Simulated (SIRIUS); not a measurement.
# NbB2: equation of state with PW91

Crystal: NbB2.

```
Nb B
1.0
     3.08600    0.00000    0.00000
    -1.54300    2.67255    0.00000
     0.00000    0.00000    3.30600
Nb B
1 2
Direct
  0.00000 0.00000 0.00000
  0.66667 0.33333 0.50000
  0.33333 0.66667 0.50000
```

* Program: SIRIUS 7.12.0
* Task: equation of state
* Functional: PW91
* Potentials or basis: all-electron FP-LAPW
* Cutoff: 219 eV
* Basis: apw+lo standard
* k mesh: 10 × 10 × 8
* Occupations: fermi-dirac, width 0.05 eV
* Spin: no spin polarisation
* Muffin tin radii: B 1.62, Nb 2.36 bohr
* Basis cutoff (gk_cutoff): 4.01 1/bohr
* Cutoff of density and potential (pw_cutoff): 21 1/bohr
* lmax of the basis: 11
* lmax of density and potential: 8
* Valence relativity: iora
* Core states: B none, Nb 1s2s2p3s3p
* Local orbitals (radial functions): B 11, Nb 14
* Smallest sphere radius times basis cutoff: 6.5

- Equilibrium volume: 9.29 Å³/atom
- Bulk modulus at fixed shape and positions: 287 GPa
- Pressure derivative of the bulk modulus: 4.0

Energy against volume, from the lowest point:
```tsv
volume (Å³/atom)	energy (meV/atom)
8.543	62.56
8.725	34.67
8.907	15.52
9.089	4.26
9.271	0.00
9.452	2.27
9.634	10.41
```

All runs of the series together: 12 min on 1 thread of Arm Neoverse V1 (shared host).

Caveat: the cell was scaled at fixed shape and fractional positions, which overstates the stiffness of a crystal with free parameters, most of all of layers and chains.
